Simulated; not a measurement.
input.yaml for Na2HgO2

```yaml
crystal:
  lattice:
    - [-1.71, 1.71, 6.66]
    - [1.71, -1.71, 6.66]
    - [1.71, 1.71, -6.66]
  atoms:
    - { symbol: Na, position: [0.325, 0.325, 0.0] }
    - { symbol: Na, position: [0.675, 0.675, 0.0] }
    - { symbol: Hg, position: [0.0, 0.0, 0.0] }
    - { symbol: O, position: [0.147, 0.147, 0.0] }
    - { symbol: O, position: [0.853, 0.853, 0.0] }
basis:
  ecutwfc: 420
kpoints:
  mp_grid: { kspacing: 1.1 }
hamiltonian:
  xc: pbe
scf:
  occupations: { method: gaussian, width: 0.1 }
  mixing: { algorithm: broyden, beta: 0.21, ndim: 20 }
  max_iter: 97
output:
  forces: true
  stress: true
  eigenvalues: true
```

Command:

```bash
dft run input.yaml --threads 1 --pin off --max-ram 1331MiB --backend cpu --events-out ev --progress --plain --runs-dir out
```

Output, shortened (HF is the Harris–Foulkes energy, dr2 the density residual in eV):

```text
basis.fft_grid_basis auto: the FFT boxes are laid along the combinations [[1, 0, 1], [0, 1, 1], [0, 0, 1]] of the cell's own vectors, 3.420, 3.420 and 7.085 Å long. The dense box has 24×24×48 points. Along the cell's own vectors, as sized, it would have 48×48×48, 4.00 times as many. Of the 16 symmetry operations that the crystal satisfies within crystal.symmetry.tolerance (time reversal apart …
Pseudopotential: Na, paw, valence charge 9, recommended cutoff 420 eV (normal)
Pseudopotential: Hg, paw, valence charge 20, recommended cutoff 420 eV (normal)
Pseudopotential: O, paw, valence charge 6, recommended cutoff 420 eV (normal)
Crystal: 5 atoms, lattice volume = 77.898 Å³
Basis set: ecut = 420 eV, 1519 PW (Γ), FFT grids on a1+a3, a2+a3, a3, exchange–correlation on 48×48×96 points (8 copies of the dense FFT grid, shifted against one another)
Bands: 30, of which v1, the nominal top of the filled ones, is band 25 counted from 1 (24 counted from 0)
Symmetry: 16 space group operations
Space group: I4/mmm (ITA 139), of the structure as read, at distance tolerance 4.3e-5 Å
k-points: 6 of 27
Initial density: superposition of atomic densities, corrected by the library's trained network
SCF iter   1: HF=-17921.609213 eV  Δρ=2.29e-3  dr2=3.14e-3
SCF iter   2: HF=-17921.610447 eV  Δρ=1.47e-3  dr2=5.40e-4  κ⁻¹=1.0e0(r=1)
SCF iter   3: HF=-17921.610720 eV  Δρ=1.08e-3  dr2=2.62e-4  κ⁻¹=2.2e-2(r=2)
automatic band count: iteration 3 solves 29 bands in place of 30: the levels show a gap, and the empty bands left out lie too high to hold charge; the band table lists the bands solved (type scf.n_extra_bands for more)
SCF iter   4: HF=-17921.611095 eV  Δρ=2.65e-4  dr2=1.68e-5  κ⁻¹=5.0e-4(r=3)
SCF iter   5: HF=-17921.611123 eV  Δρ=7.49e-5  dr2=1.95e-6  κ⁻¹=3.5e-5(r=4)
SCF iter   6: HF=-17921.611125 eV  Δρ=4.52e-5  dr2=6.83e-7  κ⁻¹=2.2e-5(r=5)
SCF iter   7: F=-17921.611126 eV  HF=-17921.611126 eV  Δρ=1.10e-5  dr2=5.69e-8
SCF 1 converged in 7 iterations: F = -17921.611126 eV  dr2 = 5.69e-8
SCF converged after 7 iterations
Stability not checked: this state was not tested for a lower state beside it, because the mixer in use, unlike msr1, does not test its closes by its own steps (another_mixer; see scf.mixing.algorithm and scf.lower_state_search)
Free energy (F): -17921.611126 eV
E sigma→0 (E₀):  -17921.611126 eV
Fermi energy:    7.424448 eV
--- Forces (eV/Å), atoms counted from 1 ---
  atom   1  Na    -0.00000000    -0.00000000    -0.06433360
  atom   2  Na     0.00000000    -0.00000000     0.06433360
  atom   3  Hg    -0.00000000     0.00000000    -0.00000000
  atom   4  O      0.00000000    -0.00000000     0.66077624
  atom   5  O     -0.00000000    -0.00000000    -0.66077624
--- Stress (GPa, compression-positive) ---
        0.947692      -0.000000       0.000000
       -0.000000       0.947692      -0.000000
       -0.000000       0.000000       5.890995
  P = ⅓ Tr σ = 2.5955 GPa (25.955 kbar)
```

The inputs are trials, many of them unsound on purpose. Their numbers show the effect of the settings and aren't properties of the material.

Cost: of two timed runs behind this (PBE single point; inputs of 5 atoms), the shorter took 3.2 s of wall time and the longer 7.2 s, on one thread (processor not recorded). The program was a development build.
